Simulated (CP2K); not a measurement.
Crystal: LiPb.

```
CELL_PARAMETERS angstrom
3.54184 0.00000 0.00000
0.03093 3.54171 0.00000
0.03093 0.03067 3.54157
ATOMIC_POSITIONS crystal
Pb 0.00000 0.00000 0.00000
Li 0.50000 0.50000 0.50000
```

Program: CP2K 2026.2. Alike in all runs: task band structure; no spin polarisation; cell as given; k mesh 8 × 8 × 8; smearing fermi-dirac 0.05 eV.

**Question.** Order these runs on this cell by their pressure, lowest first.
A. level PBEsol; potentials or basis POTENTIAL_UZH Pb GTH-PBE-q4, Li GTH-PBE-q3; TZVP-MOLOPT-PBE-GTH basis; NGRIDS 4; points a segment of the path (NPOINTS) 10; bands added on the path 2; CUTOFF of the grids 450 Ry
B. level LDA; potentials or basis GTH_POTENTIALS Pb GTH-PADE-q4, Li GTH-PADE-q3; TZVP-MOLOPT-PBE-GTH basis; NGRIDS 4; points a segment of the path (NPOINTS) 6; bands added on the path 6; CUTOFF of the grids 450 Ry
C. level r2SCAN; potentials or basis POTENTIAL_UZH Pb GTH-SCAN-q4, Li GTH-SCAN-q3; TZVP-MOLOPT-SCAN-GTH basis; NGRIDS 5; points a segment of the path (NPOINTS) 10; bands added on the path 6; CUTOFF of the grids 675 Ry

**Answer.** B (-3.1 GPa), C (-1.2 GPa), A (1.0 GPa).

Caveats: the basis of atomic orbitals isn't converged, which shifts pressures, moduli and gaps; the potentials were made for another functional, which shifts forces and pressure (some runs).

Wall-clock times with 2 atoms in the input: PBEsol band structure, 17 s; LDA band structure, 18 s; r2SCAN band structure, 38 s. They ran on one thread of Arm Neoverse V1. Launch command: `OMP_NUM_THREADS=1 cp2k.psmp -i lipb_bands.inp -o lipb_bands.out`. This isn't a like-for-like benchmark. The hosts were shared, so the times are rough.
